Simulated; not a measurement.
**Settings and field gradients in ZrO2**

Cell: an entry of the Crystallography Open Database (COD), ions relaxed with PBE at fixed cell.

Space group Pca2_1 (No. 29); a = 5.2600, b = 5.0680, c = 5.0770 Å.

```
site  Wyckoff  site symmetry       x       y       z
  Zr       4a              1  0.9690  0.7329  0.7535
  O5       4a              1  0.6315  0.9287  0.8894
  O9       4a              1  0.7672  0.4610  0.0011
```

One atom of each set is listed.

Reference run. The numbers come from a DFT calculation (PBE, plane waves and PAW, scalar-relativistic, 420 eV cutoff, Γ-centred 4×4×4 k-points, Fermi–Dirac smearing 0.02 eV).

It gives V_zz (10²¹ V/m²) Zr 4.42 (η 0.82), O5 -2.53 (η 0.65), among others. Each of these runs changes the input as listed (caps on SCF iterations aside):

A. hamiltonian.hubbard: not typed → {sites: [{species: Zr, l: d, u_eff: 4.0}], double_counting: fll}; basis.ecutwfc: not typed → 29.4 Ry
B. scf.occupations.width: 0.02 → 0.025

**Question.** Which of these changes matter for the gradients?

**Answer.** 

| run | Zr V_zz (η) | O5 V_zz (η) | largest change of a gradient tensor, all atoms | note |
| --- | --- | --- | --- | --- |
| A | 4.47 (0.87) | -2.95 (0.35) | 0.56 | converged; cutoff below the recommended one |
| B | 4.42 (0.82) | -2.53 (0.65) | 0.00 | converged |

Run A moves them most, on O5 (V_zz from -2.53 to -2.95).

Run A changes hamiltonian.hubbard, basis.ecutwfc together, so the table can't tell their shares apart.

On the reference run: At this cell the PBE pressure is 6 GPa, so with PBE the cell would grow if it were relaxed. Without spin–orbit coupling (the program notes it for Zr) the gradients can shift by some per cent, and by up to a factor of two, as the program warns.

Timing: 3 timed runs behind this (inputs of 12 atoms) took 27 to 85 s of wall time each, on one thread of Arm Neoverse V1. Launch command: `dft run input.yaml --threads 1 --pin off --max-ram 3072MiB --backend cpu --events-out ev --progress --plain --runs-dir out`. The hosts were shared, and the program was a development build.
